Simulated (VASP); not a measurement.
## HfS2: relaxation of cell and atoms with vdW-DF2

Crystal: HfS2.

```
Hf S
1.0
     3.63966    0.00000    0.00000
    -1.81983    3.15204    0.00000
     0.00000    0.00000    6.05556
Hf S
1 2
Direct
  0.00000 0.00000 0.00000
  0.33333 0.66667 0.23605
  0.66667 0.33333 0.76395
```

The cell is a database's computed one.

* Program: VASP 6.6.1
* Task: relaxation of cell and atoms
* Functional: vdW-DF2
* Potentials or basis: VASP PAW PBE potentials, release 64 (Hf_pv, S)
* Cutoff: 600 eV
* k mesh: 8 × 8 × 5
* Occupations: fermi-dirac, width 0.05 eV
* Spin: no spin polarisation
* Further INCAR settings: ALGO = Normal; EDIFF = 1e-07; IBRION = 2; EDIFFG = -0.01; NSW = 60; ISIF = 3

* Relaxed volume: 24.47 Å³/atom
* Relaxed cell: a = 3.737 Å, b = 3.737 Å, c = 6.070 Å, α = 90.00°, β = 90.00°, γ = 120.00°
* Space group after relaxing (to 0.05 Å): P-3m1 (No. 164)
* Energy gained by relaxing: 29.7 meV/atom
* Ionic steps: 9
* Pressure after relaxing: 0.0 GPa
* Largest force after relaxing: 0.006 eV/Å
* Band gap on the k mesh: 1.30 eV, indirect (least direct gap 1.94 eV)

Forces on the atoms (eV/Å):
```
Hf   0.000  0.000  0.000
S    0.000  0.000  0.006
S    0.000  0.000 -0.006
```

Step by step:
| step | energy change (eV) | largest force (eV/Å) | pressure (GPa) | volume (Å³) |
| --- | --- | --- | --- | --- |
| 1 | 0.0000 | 0.7148 | 6.26 | 69.47 |
| 2 | 0.0508 | 0.9699 | -6.23 | 78.96 |
| 3 | -0.0852 | 0.1115 | -0.10 | 73.45 |
| 4 | -0.0852 | 0.0967 | 0.01 | 73.36 |
| 5 | -0.0883 | 0.0295 | -0.01 | 73.46 |
| 6 | -0.0889 | 0.0153 | -0.02 | 73.52 |
| 7 | -0.0889 | 0.0175 | -0.02 | 73.53 |
| 8 | -0.0890 | 0.0144 | -0.03 | 73.50 |
| 9 | -0.0890 | 0.0058 | -0.05 | 73.41 |

Final structure:
```
Hf S
1.0
     3.73714    0.00000    0.00000
    -1.86857    3.23645    0.00000
     0.00000    0.00000    6.06971
Hf S
1 2
Direct
  0.00000 0.00000 0.00000
  0.33333 0.66667 0.23799
  0.66667 0.33333 0.76201
```

Levels at points of the mesh, in eV from the valence-band top:
```tsv
k point	band 7	band 8	band 9	band 10	band 11	band 12	band 13	band 14	band 15
(0.00, 0.00, 0.00)	-2.62	-2.62	-0.15	-0.15	-0.01	1.94	1.94	2.57	5.12
(0.50, 0.00, 0.00)	-2.57	-2.31	-2.17	-1.66	-1.26	1.37	3.61	3.62	5.97
```

Run time: 7.8 min on 1 thread of Intel(R) Xeon(R) 6975P-C (Granite Rapids), with other jobs on the host, peak memory 0.48 GiB.

Caveat: the PAW data sets were made with another functional, which shifts forces and pressure a little; spin-orbit coupling is left out, which moves the levels of the heavy elements; an odd mesh through Γ misses points on the zone boundary, where band edges often lie.
